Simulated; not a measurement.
CsAu: the effect of functional

Crystal: CsAu.

```
Au Cs
1.0
     4.25800    0.00000    0.00000
     0.00000    4.25800    0.00000
     0.00000    0.00000    4.25800
Au Cs
1 1
Cartesian
  0.0000 0.0000 0.0000
  2.1290 2.1290 2.1290
```

Alike in all runs:

- Program: an electronic-structure code
- Task: band structure
- Potentials or basis: all-electron LAPW, scalar-relativistic
- Cutoff: 123 eV (chosen from the basis error)
- Basis error allowed: 0.001 eV/atom
- k mesh: 6 × 6 × 6
- Occupations: fermi-dirac, width 0.05 eV
- Spin: no spin polarisation

**Question.** One run gave: gap on the mesh 0.89 eV; pressure -0.8 GPa. Which functional did it use?
A. LDA
B. r2SCAN
C. PBEsol

**Answer.** C.

```csv
functional,gap on the mesh (eV),pressure (GPa)
LDA,0.89,-2.2
PBEsol,0.89,-0.8
r2SCAN,1.30,0.2
```

Caveats: spin-orbit coupling is left out, which moves the levels of the heavy elements.

Runs at the PBE level aren't shown here.

Wall times with 2 atoms in the input: LDA band structure, 12 s; PBEsol band structure, 16 s; r2SCAN band structure, 19 s. They ran on one thread of Intel Xeon at 2.7 GHz. This isn't a like-for-like benchmark. The hosts were shared with other jobs. The program was a development build.
